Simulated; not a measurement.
The geometry is COD entry 1527060, unchecked; take it as a test cell.

A run of the program printed the following.

```
Ca: projections on atomic orbitals take those of the free atom 1s2 2s2 2p6 3s2 3p6 4s2, of charge +0.00 (hamiltonian.pseudopotentials.projection_atoms)
Pd: projections on atomic orbitals take those of the free atom 1s2 2s2 2p6 3s2 3p6 3d10 4s2 4p6 4d10, of charge +0.00 (hamiltonian.pseudopotentials.projection_atoms)
LAPW: plane waves up to 9.010 Å⁻¹, error target 1.0e-3 eV per atom; small_component_spin mean_spin; Ca in spheres of 1.287 Å, 16 of its electrons in bands, Dirac shells []; Pd in spheres of 1.287 Å, 28 of its electrons in bands, Dirac shells []
Engine: dft
Pseudopotentials: kind: all_electron
Pseudopotential: Ca, LAPW, valence charge 16, Koelling and Harmon's equation, gaussian nucleus
Pseudopotential: Pd, LAPW, valence charge 28, Koelling and Harmon's equation, gaussian nucleus
Functional definition: PBE
  parameter kappa = 0.804
  parameter beta = 0.06672455060314922
  exchange = pbe_x(kappa = kappa, mu = beta*pi^2/3)
  correlation = pbe_c(beta = beta)
Crystal: 6 atoms, lattice volume = 96.909 Å³
Basis set: ecut = 309.32881207594244 eV, 1207 PW (Γ), exchange–correlation at level 2
Bands: 94, of which v1, the nominal top of the filled ones, is band 78 counted from 1 (77 counted from 0)
Symmetry: 24 space group operations
Space group: P6/mmm (ITA 191), of the structure as read, at distance tolerance 4.6e-5 Å
k-points: 32 of 343
Non-local potential: Ca, projectors of the file, none
Non-local potential: Pd, projectors of the file, none
Initial density: superposition of atomic densities (chi_scale 0.1, normalization cell, long waves kept (reshape's long-wave potential 0.00 eV rms))
Initial wavefunctions: plane waves of lowest kinetic energy (no species holds an atomic orbital)
Functional: x = pbe(κ = 0.804, μ = 0.2195149727645171), c = pbe(β = 0.06672455060314922)
iter 1 solved again at ethr=1.56e-2 eV; its pass at ethr=1.00e-1 eV (dr2=2.44e1 eV) is discarded
SCF iter   1: F=—  HF=-705058.396050 eV  |F-HF|=—  |Δ(HF+E_count)|=         —  Δρ=9.94e-2  dr2=2.44e1  ethr=1.56e-2  ⟨swp⟩=2.0  Hψ=18155  notcnv=0
preconditioner: auto → LDOS  [metal: Δε(μ)=0.051 eV  Ē_g=10.148 eV  σ=0.050 eV  W_gap=0.24  n_scr=44 (ndim 8)  ℏωp=28.7 eV  f_vac=0.057  D(μ)=7.17/eV (n_scr^D=70)  β→1.0]
iter 2 solved again at ethr=3.44e-4 eV; its pass at ethr=1.56e-2 eV (dr2=5.37e-1 eV) is discarded
SCF iter   2: F=—  HF=-705052.584225 eV  |F-HF|=—  |Δ(HF+E_count)|=    5.81e0  Δρ=2.43e-2  dr2=5.36e-1  ethr=3.44e-4  ⟨swp⟩=2.0  Hψ=14819  notcnv=0
SCF iter   3: F=—  HF=-705049.460416 eV  |F-HF|=—  |Δ(HF+E_count)|=    3.12e0  Δρ=1.14e-2  dr2=3.28e-1  ethr=3.44e-4  ⟨swp⟩=3.1  Hψ=10589  notcnv=0  defer=1
SCF iter   4: F=—  HF=-705049.266153 eV  |F-HF|=—  |Δ(HF+E_count)|=         —  Δρ=5.13e-3  dr2=4.10e-2  ethr=2.10e-4  ⟨swp⟩=2.4  Hψ=9218  notcnv=0
the basis was enlarged: its passes take 673.5 KiB over the memory plan, 2 of 2 planned eigensolver slots
SCF iter   5: F=—  HF=-705049.266864 eV  |F-HF|=—  |Δ(HF+E_count)|=   7.11e-4  Δρ=1.83e-3  dr2=8.47e-3  ethr=2.63e-5  ⟨swp⟩=2.0  Hψ=9199  notcnv=0
SCF iter   6: F=—  HF=-705049.264621 eV  |F-HF|=—  |Δ(HF+E_count)|=   2.24e-3  Δρ=6.94e-4  dr2=1.22e-3  ethr=5.43e-6  ⟨swp⟩=2.0  Hψ=8768  notcnv=0
SCF iter   7: F=—  HF=-705049.264234 eV  |F-HF|=—  |Δ(HF+E_count)|=   3.87e-4  Δρ=2.06e-4  dr2=1.18e-4  ethr=7.84e-7  ⟨swp⟩=2.0  Hψ=8768  notcnv=0
SCF iter   8: F=—  HF=-705049.264169 eV  |F-HF|=—  |Δ(HF+E_count)|=   6.41e-5  Δρ=8.00e-5  dr2=2.14e-5  ethr=7.55e-8  ⟨swp⟩=2.0  Hψ=8768  notcnv=0
SCF iter   9: F=—  HF=-705049.264166 eV  |F-HF|=—  |Δ(HF+E_count)|=   3.70e-6  Δρ=1.28e-5  dr2=4.82e-7  ethr=1.37e-8  ⟨swp⟩=2.0  Hψ=8768  notcnv=0
SCF iter  10: F=-705049.264166 eV  HF=-705049.264166 eV  |F-HF|=1.98e-9  |Δ(HF+E_count)|=   1.38e-7  Δρ=9.98e-7  dr2=1.64e-9  ethr=3.09e-10  ⟨swp⟩=2.2  Hψ=8775  notcnv=0
SCF 1 converged in 10 iterations: F = -705049.264166 eV  dr2 = 1.64e-9
NSCF: frozen V_eff on 65 k-points
SCF converged after 10 iterations
Free energy (F): -705049.264166 eV
Harris-Foulkes:  -705049.264166 eV  (|F-HF|=1.98e-9)
Internal energy: -705049.218583 eV  (E = F + TS)
E sigma→0 (E₀):  -705049.241374 eV
Entropy (-TS):   -0.045583 eV (-7.597 meV/atom)
Fermi energy:    19.016832 eV
--- Per-component energies (eV) ---
  E_band       = -17939.120321
  E_kinetic    = 735181.470040
  E_xc         = -20605.560808
  E_electrostatic = -1419625.127815  (all electrons and nuclei)
  E_smearing   = -0.045583  (= −TS)
  E_closure    = 0.000000  (closes the sum)
  E_atoms      = -705027.371009  (free atoms, spherical and without spin; not in F)
  Σ components = -705049.264166   (vs F -705049.264166, Δ=0.00e0)
  Basis errors (estimates in eV, not in F): energy 2.9e-4 per atom: plane waves 2.4e-4 (1.3e-4 summed), levels above the bands 1.3e-84, relativity 6.7e-8, radial functions 4.5e-5, core shells 1.5e-6; eigenvalues (radial functions only) 1.2e-6; not estimated: angular momenta, meshes, grids; target (lapw.basis_error) 1.0e-3; muffin-tin radii Ca 1.287 Å, Pd 1.287 Å
--- Forces (eV/Å), atoms counted from 1 ---
  atom   1  Ca     0.00000000    -0.00000000     0.00000000
  atom   2  Pd     0.00000000     0.00000000     0.00000000
  atom   3  Pd    -0.00000000     0.00000000     0.00000000
  atom   4  Pd    -0.00000000     0.00000000     0.00000000
  atom   5  Pd     0.00000000     0.00000000     0.00000000
  atom   6  Pd    -0.00000000    -0.00000000     0.00000000
  max |Σ_I F_I| component: 1.85e-17 eV/Å
--- Stress (GPa, compression-positive) ---
       19.524934      -0.000000       0.000000
       -0.000000      19.524934       0.000000
        0.000000       0.000000      26.215277
  P = ⅓ Tr σ = 21.7550 GPa (217.550 kbar)
--- Band table (eV; the first three rows and the last of 32) ---
  k-point 0: bands = ["-308.4680", "-308.4534", "-308.4534", "-305.7137", "-305.7137", "-305.7137", "-305.7000", "-305.7000", "-305.7000", "-305.6847", "-305.6847", "-305.6847", "-305.6395", "-305.6395", "-305.6395", "-305.6340", "-305.6340", "-305.6340", "-305.4357", "-305.4357", "-305.4357", "-305.4357", "-305.4324", "-305.4324", "-305.3701", "-305.3701", "-305.3701", "-305.3701", "-65.5172", "-65.4410", "-65.4410", "-65.2115", "-65.2114", "-31.7108", "-31.5379", "-31.3297", "-31.3297", "-31.1944", "-31.1944", "-31.1447", "-31.0074", "-31.0074", "-30.9180", "-30.9180", "-30.9023", "-30.8719", "-30.8272", "-30.8272", "-21.1617", "-2.2149", "-2.2149", "-2.2131", "11.5241", "12.9606", "14.0968", "14.0968", "14.1363", "14.2346", "14.2346", "14.7501", "14.9774", "14.9774", "15.7274", "15.8189", "15.8189", "16.3509", "16.3509", "16.7484", "16.9326", "16.9326", "17.5277", "17.6298", "17.6298", "17.9713", "17.9713", "19.3169", "19.3169", "19.4823", "21.1884", "21.6182", "22.0217", "22.0217", "22.4557", "22.4557", "22.7599", "24.1603", "24.1603", "27.3620", "27.3620", "27.7763", "29.3169", "30.6359", "30.6359", "30.9953"]
  k-point 1: bands = ["-308.4680", "-308.4534", "-308.4534", "-305.7137", "-305.7137", "-305.7137", "-305.7000", "-305.7000", "-305.7000", "-305.6847", "-305.6847", "-305.6847", "-305.6395", "-305.6395", "-305.6395", "-305.6340", "-305.6340", "-305.6340", "-305.4357", "-305.4357", "-305.4357", "-305.4357", "-305.4324", "-305.4324", "-305.3701", "-305.3701", "-305.3701", "-305.3701", "-65.5155", "-65.4410", "-65.4410", "-65.2133", "-65.2114", "-31.7333", "-31.5067", "-31.3260", "-31.3260", "-31.2166", "-31.2166", "-31.1209", "-31.0068", "-31.0068", "-30.9049", "-30.9023", "-30.8952", "-30.8952", "-30.8318", "-30.8318", "-21.1613", "-2.2210", "-2.2147", "-2.2147", "11.7049", "13.1157", "13.6438", "14.1996", "14.1996", "14.2201", "14.2201", "14.7487", "14.7487", "14.7951", "16.0982", "16.0982", "16.1090", "16.1090", "16.4124", "16.5784", "17.2900", "17.2900", "17.5152", "17.6440", "17.6440", "18.0870", "18.0870", "18.9013", "18.9013", "19.4824", "20.1385", "21.5854", "21.8670", "21.8670", "22.2533", "22.2533", "23.1604", "24.6753", "24.6753", "27.3827", "27.3827", "28.0006", "30.0190", "30.0486", "30.3964", "30.3964"]
  k-point 2: bands = ["-308.4680", "-308.4534", "-308.4534", "-305.7137", "-305.7137", "-305.7137", "-305.7000", "-305.7000", "-305.7000", "-305.6847", "-305.6847", "-305.6847", "-305.6395", "-305.6395", "-305.6395", "-305.6340", "-305.6340", "-305.6340", "-305.4357", "-305.4357", "-305.4357", "-305.4357", "-305.4324", "-305.4324", "-305.3701", "-305.3701", "-305.3701", "-305.3701", "-65.5117", "-65.4410", "-65.4410", "-65.2172", "-65.2114", "-31.7783", "-31.4195", "-31.3176", "-31.3176", "-31.2575", "-31.2575", "-31.0729", "-31.0050", "-31.0050", "-30.9962", "-30.9023", "-30.8530", "-30.8530", "-30.8426", "-30.8426", "-21.1605", "-2.2387", "-2.2143", "-2.2143", "12.1551", "13.0083", "13.5917", "13.9575", "13.9575", "14.5230", "14.5230", "14.7313", "14.7313", "14.8947", "15.8989", "15.8989", "16.1787", "16.3114", "16.3114", "17.4873", "17.5518", "17.6741", "17.6741", "17.7524", "17.7524", "18.0491", "18.0491", "18.3289", "18.5556", "18.5556", "19.4828", "21.4248", "21.4248", "21.4674", "21.8559", "21.8559", "23.7273", "25.8037", "25.8037", "27.4684", "27.4684", "27.9510", "28.6356", "29.2666", "29.2666", "29.3877"]
  k-point 31: bands = ["-308.4680", "-308.4534", "-308.4534", "-305.7137", "-305.7137", "-305.7137", "-305.7000", "-305.7000", "-305.7000", "-305.6847", "-305.6847", "-305.6847", "-305.6395", "-305.6395", "-305.6395", "-305.6340", "-305.6340", "-305.6340", "-305.4357", "-305.4357", "-305.4357", "-305.4357", "-305.4324", "-305.4324", "-305.3701", "-305.3701", "-305.3701", "-305.3701", "-65.4812", "-65.4687", "-65.4410", "-65.2167", "-65.2151", "-31.6036", "-31.5059", "-31.2866", "-31.2792", "-31.2772", "-31.2082", "-31.1162", "-31.0657", "-31.0652", "-30.9997", "-30.9710", "-30.8457", "-30.8407", "-30.8368", "-30.8292", "-21.1588", "-2.2497", "-2.2167", "-2.2137", "13.4706", "13.7778", "14.1042", "14.3189", "14.3847", "14.4955", "14.6984", "14.7372", "15.1300", "15.4079", "15.4362", "15.7152", "15.9921", "16.2140", "16.3070", "16.4760", "16.7084", "16.7377", "17.3126", "17.4608", "17.6867", "17.8294", "17.8906", "18.1827", "18.1999", "18.5225", "18.9205", "19.9847", "20.6526", "20.7746", "21.7319", "23.8131", "23.8695", "24.2089", "24.5888", "24.7988", "28.7162", "28.8854", "29.9165", "30.3014", "30.5801", "32.1728"]
--- Löwdin populations: 6 sites ---
  site symbol       q [e]
     0     Ca     19.4159
     1     Pd     45.4154
     2     Pd     45.4154
     3     Pd     45.4154
     4     Pd     45.5036
     5     Pd     45.5036
  spilling = 0.013323 (of n_electrons = 250.000000)
```

The cell and starting positions:

```
CELL_PARAMETERS angstrom
5.14700 0.00000 0.00000
-2.57350 4.45743 0.00000
0.00000 0.00000 4.22400
ATOMIC_POSITIONS crystal
Ca 0.00000 0.00000 0.00000
Pd 0.50000 0.00000 0.50000
Pd 0.50000 0.50000 0.50000
Pd 0.00000 0.50000 0.50000
Pd 0.33333 0.66667 0.00000
Pd 0.66667 0.33333 0.00000
```

Parts of the input that the log doesn't repeat:

```yaml
  band_path:
    path:
      - [0.0, 0.0, 0.0]
      - [0.5, 0.0, 0.0]
      - [0.3333333333, 0.3333333333, 0.0]
      - [0.0, 0.0, 0.0]
      - [0.0, 0.0, 0.5]
      - [0.5, 0.0, 0.5]
      - [0.3333333333, 0.3333333333, 0.5]
      - [0.0, 0.0, 0.5]
      - [0.5, 0.0, 0.5]
    npoints: 8
output:
  forces: true
  stress: true
  eigenvalues: true
  populations: true
  dos: { projected: true, de: 0.2, e_range: [-14, 8] }
```

Write the input that produced this log.


```yaml
crystal:
  lattice:
    - [5.1469988078, 0.0, 0.0]
    - [-2.5734994039, 4.4574317208, 0.0]
    - [0.0, 0.0, 4.224]
  atoms:
    - { symbol: Ca, position: [0.0, 0.0, 0.0] }
    - { symbol: Pd, position: [0.5, 0.0, 0.5] }
    - { symbol: Pd, position: [0.5, 0.5, 0.5] }
    - { symbol: Pd, position: [0.0, 0.5, 0.5] }
    - { symbol: Pd, position: [0.3333333333, 0.6666666667, 0.0] }
    - { symbol: Pd, position: [0.6666666667, 0.3333333333, 0.0] }
kpoints:
  mp_grid: { grid: [7, 7, 7] }
  band_path:
    path:
      - [0.0, 0.0, 0.0]
      - [0.5, 0.0, 0.0]
      - [0.3333333333, 0.3333333333, 0.0]
      - [0.0, 0.0, 0.0]
      - [0.0, 0.0, 0.5]
      - [0.5, 0.0, 0.5]
      - [0.3333333333, 0.3333333333, 0.5]
      - [0.0, 0.0, 0.5]
      - [0.5, 0.0, 0.5]
    npoints: 8
scf:
  occupations: { method: fermi_dirac, width: 0.05 }
hamiltonian:
  xc: pbe
  pseudopotentials: { kind: all_electron, lapw: { basis_error: 0.001 } }
output:
  forces: true
  stress: true
  eigenvalues: true
  populations: true
  dos: { projected: true, de: 0.2, e_range: [-14, 8] }
```
This is the input that was run; digits and keys that the log doesn't show could differ in an equivalent one.

Cost: the run behind this (6 atoms in its input) took 93 s of wall time on 2 threads (processor not recorded). The program was a development build.
